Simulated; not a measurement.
# VIr: LAPW beside PAW, part 2 of 2

Aim: solve VIr at one geometry with LAPW, all electrons, PAW on the default files and all-electron PAW on datasets made for the crystal, and see where they agree.

DFT PBE; a Materials Project cell. «Crystal datasets» are all-electron PAW datasets made for this crystal. The steps go on from the part before.

## Step 3: PAW on the default files

File input.yaml:

```yaml
crystal:
  lattice:
    - [2.8749152531, -3.3640518744, 0.0]
    - [2.8749152531, 3.3640518744, 0.0]
    - [0.0, 0.0, 2.81918853]
  atoms:
    - { symbol: V, position: [0.29704484, 0.29704484, 0.0] }
    - { symbol: V, position: [0.70295516, 0.70295516, 0.0] }
    - { symbol: Ir, position: [0.21653872, 0.78346128, 0.5] }
    - { symbol: Ir, position: [0.78346128, 0.21653872, 0.5] }
kpoints:
  mp_grid: { grid: [8, 8, 13] }
  band_path:
    path:
      - [0.0, 0.0, 0.0]
      - [-0.5, 0.5, 0.0]
      - [-0.4325848481, 0.5674151519, 0.0]
      - [0.4325848481, 0.4325848481, 0.0]
      - [0.0, 0.0, 0.0]
      - [0.0, 0.0, 0.5]
      - [0.4325848481, 0.4325848481, 0.5]
      - [-0.4325848481, 0.5674151519, 0.5]
      - [-0.5, 0.5, 0.5]
    npoints: 8
scf:
  occupations: { method: fermi_dirac, width: 0.05 }
hamiltonian:
  xc: pbe
  pseudopotentials: { kind: paw }
output:
  forces: true
  stress: true
  eigenvalues: true
  efg: { contact_densities: true }
  populations: true
  bader: true
  dos: { projected: true, de: 0.2, e_range: [-14, 8] }
```

What it wrote:

```text
Ir: output.efg is read without spin–orbit coupling, which moves field gradients at and beside such atoms by some per cent and up to a factor of two; PAW files take it under magnetization.noncollinear and magnetization.spin_orbit
Engine: dft
Pseudopotentials: kind: paw
Pseudopotential: V, paw, valence charge 13, recommended cutoff 420 eV (normal)
Pseudopotential: Ir, paw, valence charge 17, recommended cutoff 420 eV (normal)
Functional definition: PBE
  parameter kappa = 0.804
  parameter beta = 0.06672455060314922
  exchange = pbe_x(kappa = kappa, mu = beta*pi^2/3)
  correlation = pbe_c(beta = beta)
Crystal: 4 atoms, lattice volume = 54.531 Å³
Basis set: ecut = 420 eV, 1059 PW (Γ), exchange–correlation on 60×60×40 points (8 copies of the dense FFT grid, shifted against one another)
Bands: 36, of which v1, the nominal top of the filled ones, is band 30 counted from 1 (29 counted from 0)
Symmetry: 8 space group operations
Space group: Cmmm (ITA 65), of the structure as read, at distance tolerance 3.8e-5 Å
k-points: 147 of 832
Non-local potential: V, projectors of the file, l = 0: 3, l = 1: 2, l = 2: 3, l = 3: 1
Non-local potential: Ir, projectors of the file, l = 0: 3, l = 1: 2, l = 2: 2, l = 3: 1
PAW form: soft (Blöchl's): semilocal exchange-correlation on the pseudo side does not see the compensation charge
PAW one-centre angular grid: V, 590 points (default); XC on 64 Gauss nodes
PAW one-centre angular grid: Ir, 590 points (default); XC on 64 Gauss nodes
Initial density: superposition of atomic densities (neutral atoms: chi_scale 0, normalization atom), corrected by the library's trained network
Initial wavefunctions: pseudopotential atomic-orbital guess
Functional: x = pbe(κ = 0.804, μ = 0.2195149727645171), c = pbe(β = 0.06672455060314922)
SCF iter   1: F=—  HF=-29697.550332 eV  |F-HF|=—  |Δ(HF+E_count)|=         —  Δρ=1.06e-2  dr2=2.43e-2  ethr=1.77e-3  ⟨swp⟩=4.0  Hψ=16230  notcnv=0
preconditioner: auto → Kerker (q_TF=auto, 2.772 Å⁻¹)  [metal: Δε(μ)=0.002 eV  Ē_g=4.680 eV  σ=0.050 eV  W_gap=0.01  n_scr=18 (ndim 8)  ℏωp=26.6 eV  f_vac=0.000  D(μ)=2.19/eV (n_scr^D=18)]
SCF iter   2: F=—  HF=-29697.551061 eV  |F-HF|=—  |Δ(HF+E_count)|=   7.29e-4  Δρ=5.70e-3  dr2=6.46e-3  ethr=4.05e-5  ⟨swp⟩=1.7  Hψ=6974  notcnv=0
SCF iter   3: F=—  HF=-29697.551420 eV  |F-HF|=—  |Δ(HF+E_count)|=   3.59e-4  Δρ=6.39e-4  dr2=1.27e-4  ethr=1.08e-5  ⟨swp⟩=1.7  Hψ=5842  notcnv=0
SCF iter   4: F=—  HF=-29697.551433 eV  |F-HF|=—  |Δ(HF+E_count)|=   1.27e-5  Δρ=1.33e-4  dr2=1.02e-5  ethr=2.11e-7  ⟨swp⟩=2.0  Hψ=7152  notcnv=0
SCF iter   5: F=—  HF=-29697.551558 eV  |F-HF|=—  |Δ(HF+E_count)|=   1.26e-4  Δρ=3.64e-5  dr2=9.00e-7  ethr=1.70e-8  ⟨swp⟩=2.0  Hψ=7237  notcnv=0
SCF iter   6: F=-29697.551558 eV  HF=-29697.551558 eV  |F-HF|=4.35e-8  |Δ(HF+E_count)|=   2.59e-7  Δρ=1.10e-5  dr2=7.27e-8  ethr=1.67e-10  ⟨swp⟩=5.1  Hψ=19689  notcnv=0
SCF 1 converged in 6 iterations: F = -29697.551558 eV  dr2 = 7.27e-8
NSCF: frozen V_eff on 65 k-points
SCF converged after 6 iterations
Free energy (F): -29697.551558 eV
Harris-Foulkes:  -29697.551558 eV  (|F-HF|=4.35e-8)
Internal energy: -29697.532464 eV  (E = F + TS)
E sigma→0 (E₀):  -29697.542011 eV
Entropy (-TS):   -0.019094 eV (-4.774 meV/atom)
Fermi energy:    21.643035 eV
--- Per-component energies (eV) ---
  E_band       = -468.602137
  E_kinetic    = 1919.339805
  E_local      = -3940.532619  (includes V_loc(G=0)·N_el)
  E_nonlocal   = 52.231006
  E_hartree    = 1645.768095
  E_xc         = -798.617973
  E_vxc        = -933.346410  (∫ρ·V_xc dr)
  E_paw        = -20671.357894  (= ΣΔE_a)
  E_vpaw       = -857.837131  (= ΣTr[D̂ρ^β])
  E_aug_tail   = 0.000617  (compensation charges beyond the density's cutoff)
  E_ewald      = -7904.363502
  E_smearing   = -0.019094  (= −TS)
  E_closure    = -0.000000  (closes the sum)
  Σ components = -29697.551558   (vs F -29697.551558, Δ=0.00e0)
--- Forces (eV/Å), atoms counted from 1 ---
  atom   1  V     -0.17205276    -0.00000000     0.00000000
  atom   2  V      0.17205276     0.00000000     0.00000000
  atom   3  Ir    -0.00000000     0.03691554     0.00000000
  atom   4  Ir     0.00000000    -0.03691554     0.00000000
  max |Σ_I F_I| component: 2.43e-17 eV/Å
--- Stress (GPa, compression-positive) ---
        5.958404      -0.000000      -0.000000
       -0.000000       4.034892       0.000000
       -0.000000       0.000000       1.740707
  P = ⅓ Tr σ = 3.9113 GPa (39.113 kbar)
--- PAW observables at the nuclei: V_zz in 10²¹ V/m², potentials from the cell's mean, atoms counted from 1 ---
  atom   1  V  V_zz =    -3.233369   η = 0.1526   by run symmetry: allowed
            electrostatic potential = -2705.267173 V   contact ρ = 66009.210309 e/Å³
  atom   2  V  V_zz =    -3.233369   η = 0.1526   by run symmetry: allowed
            electrostatic potential = -2705.267173 V   contact ρ = 66009.210309 e/Å³
  atom   3  Ir V_zz =    +5.257045   η = 0.7737   by run symmetry: allowed
            electrostatic potential = -15791.843327 V   contact ρ = 11166223.819597 e/Å³
  atom   4  Ir V_zz =    +5.257045   η = 0.7737   by run symmetry: allowed
            electrostatic potential = -15791.843327 V   contact ρ = 11166223.819597 e/Å³
--- Band table (eV; the first three rows and the last of 147) ---
  k-point 0: bands = ["-70.7199", "-70.7075", "-42.6916", "-42.5590", "-27.6934", "-27.6462", "-27.5554", "-27.4994", "-27.4865", "-27.4591", "-16.6808", "-16.6024", "-16.5441", "-16.4285", "-16.3464", "-15.9405", "12.4897", "15.5194", "15.7065", "15.8642", "16.0870", "18.6899", "18.7276", "19.3873", "19.4898", "19.8153", "20.5565", "21.1140", "21.2005", "21.8602", "21.8843", "22.3149", "22.3664", "23.5609", "23.8556", "24.2292"]
  k-point 1: bands = ["-70.7192", "-70.7068", "-42.6898", "-42.5571", "-27.6913", "-27.6442", "-27.5535", "-27.5028", "-27.4979", "-27.4754", "-16.6799", "-16.6018", "-16.5436", "-16.4469", "-16.3630", "-15.9395", "12.6434", "15.7144", "15.8280", "15.9402", "16.1360", "18.5040", "18.6388", "19.4102", "19.4103", "19.8289", "20.4498", "21.0556", "21.1055", "21.8802", "21.9409", "21.9536", "22.3109", "23.4859", "23.9900", "24.3762"]
  k-point 2: bands = ["-70.7171", "-70.7047", "-42.6847", "-42.5520", "-27.6854", "-27.6385", "-27.5483", "-27.5477", "-27.5203", "-27.4935", "-16.6775", "-16.6000", "-16.5424", "-16.4976", "-16.4091", "-15.9368", "13.0844", "16.1389", "16.1507", "16.2730", "16.3106", "18.0491", "18.3966", "19.2053", "19.4549", "19.8502", "20.1637", "20.6033", "20.9403", "21.7211", "21.8584", "22.1727", "22.3509", "23.3001", "23.5524", "24.3562"]
  k-point 146: bands = ["-70.7029", "-70.6988", "-42.6558", "-42.5300", "-27.7632", "-27.7503", "-27.6718", "-27.6322", "-27.5083", "-27.4625", "-16.7101", "-16.6498", "-16.6136", "-16.6104", "-16.4911", "-15.9208", "15.5096", "15.6917", "15.7124", "15.8865", "16.9901", "17.3234", "18.3766", "18.3905", "20.1507", "21.2243", "21.2868", "21.6057", "22.2312", "22.3711", "22.6947", "23.0195", "23.5485", "23.5611", "24.3263", "24.3334"]
--- Löwdin populations: 4 sites ---
  site symbol       q [e]
     0      V     12.7862
     1      V     12.7862
     2     Ir     16.8737
     3     Ir     16.8737
  spilling = 0.011337 (of n_electrons = 60.000000)
--- Bader charges: 4 sites ---
  site symbol  charge [e]  shift [e]
     0      V      1.1014     0.0010
     1      V      1.1014     0.0010
     2     Ir     -1.1014     0.0010
     3     Ir     -1.1014     0.0010
  estimated error of the sums over rays = 5.1e-4 e
```

Run time: 62 s. Hardware: 1 thread, shared host.

This run gives: pressure 3.91 GPa; no gap; largest force 0.172 eV/Å; Vzz V1 -3.23 (η = 0.15), Ir3 5.26 (η = 0.77) (10²¹ V/m²).

| atom | Bader charge (e) | basin volume (Å³) |
| --- | --- | --- |
| V1 | +1.10 | 9.01 |
| Ir3 | -1.10 | 18.26 |

## Step 4: All-electron PAW on datasets made for the crystal

input.yaml, as its differences from that of step 3:

```diff
@@ -28,3 +28,3 @@
   xc: pbe
-  pseudopotentials: { kind: paw }
+  pseudopotentials: { kind: all_electron, datasets: crystal }
 output:
@@ -34,4 +34 @@
   efg: { contact_densities: true }
-  populations: true
-  bader: true
-  dos: { projected: true, de: 0.2, e_range: [-14, 8] }
```

What it wrote, cut to the lines that bear on the results:

```text
[...]
band count auto-derived: 41 (N_el = 60.0; filled up to band 30; 36 by the electrons, moments and atoms)
Ir: output.efg is read without spin–orbit coupling, which moves field gradients at and beside such atoms by some per cent and up to a factor of two; PAW files take it under magnetization.noncollinear and magnetization.spin_orbit
[...]
[... 1 set-up line as earlier in the session ...]
Pseudopotential: V, paw, valence charge 13, recommended cutoff 340 eV (normal), Koelling and Harmon's equation, gaussian nucleus
Pseudopotential: Ir, paw, valence charge 17, recommended cutoff 340 eV (normal), Koelling and Harmon's equation, gaussian nucleus
[... 1 set-up line as earlier in the session ...]
[...]
Crystal: 4 atoms, lattice volume = 54.531 Å³
Basis set: ecut = 340 eV, 779 PW (Γ), exchange–correlation on 54×54×36 points (8 copies of the dense FFT grid, shifted against one another)
[...]
--- Stress (GPa, compression-positive) ---
        5.856140      -0.000000      -0.000000
       -0.000000       3.975395       0.000000
       -0.000000       0.000000       1.729705
  P = ⅓ Tr σ = 3.8537 GPa (38.537 kbar)
--- PAW observables at the nuclei: V_zz in 10²¹ V/m², potentials from the cell's mean, atoms counted from 1 ---
  atom   1  V  V_zz =    -3.391190   η = 0.1574   by run symmetry: allowed
            electrostatic potential = -2705.142986 V   contact ρ = 66059.112076 e/Å³
  atom   2  V  V_zz =    -3.391190   η = 0.1574   by run symmetry: allowed
            electrostatic potential = -2705.142986 V   contact ρ = 66059.112076 e/Å³
  atom   3  Ir V_zz =    +5.087969   η = 0.7863   by run symmetry: allowed
            electrostatic potential = -15791.797585 V   contact ρ = 11160040.369177 e/Å³
  atom   4  Ir V_zz =    +5.087969   η = 0.7863   by run symmetry: allowed
            electrostatic potential = -15791.797585 V   contact ρ = 11160040.369177 e/Å³
--- Band table (eV; the first three rows and the last of 147) ---
[...]
```

It took 1.9 min on 1 thread, shared host.

Read from it: pressure 3.85 GPa; no gap; largest force 0.171 eV/Å; Vzz V1 -3.39 (η = 0.16), Ir3 5.09 (η = 0.79) (10²¹ V/m²).

| atom | contact density (e/Å³) |
| --- | --- |
| V1 | 66059.11 |
| Ir3 | 1.116004e+07 |

## Step 5: Comparison

```
          method  pressure (GPa)  largest force (eV/Å)  Vzz V1 (10²¹ V/m²)  Vzz Ir3 (10²¹ V/m²)  SCF cycles, all passes
            LAPW            3.85                 0.171                   –                    –                      11
             PAW            3.91                 0.172               -3.23                 5.26                       6
crystal datasets            3.85                 0.171               -3.39                 5.09                      12
```

## Step 6: Results

What follows sums up all 2 parts.

| quantity | value |
| --- | --- |
| pressure | LAPW 3.85, PAW 3.91, crystal datasets 3.85 GPa |
| gap (LAPW) | none |
| largest force | LAPW 0.171, PAW 0.172, crystal datasets 0.171 eV/Å |
| Bader charges (PAW) | V1 +1.10, Ir3 -1.10 e |

What this shows: The pressure of 3.9 GPa pushes the cell to expand, with the atoms held in place. Bands cross the Fermi level: the crystal is a metal at this level. Within 0.3 eV of the Fermi level the largest projected share is V 3d (78 %). The projection holds only the free atom's occupied shells (V 4s, V 3d, Ir 6s, Ir 5d in this range). The field gradient at Ir3, the largest by crystal datasets, is 5.26 by PAW and 5.09 by crystal datasets (10²¹ V/m²), within 5 %. No spin–orbit coupling: at heavy atoms the gradients can be off by tens of per cent for that reason. PAW lies +0.06 GPa from LAPW in pressure. The forces differ by at most 1 meV/Å in a component, on a largest force of 0.171 eV/Å. The price, with the outputs that each input asks for: 5.4 min for LAPW against 62 s for PAW, about 5 to one. Spin-orbit coupling is left out, though the cell holds Ir; in elements this heavy it can shift bands and gaps by tenths of an eV.
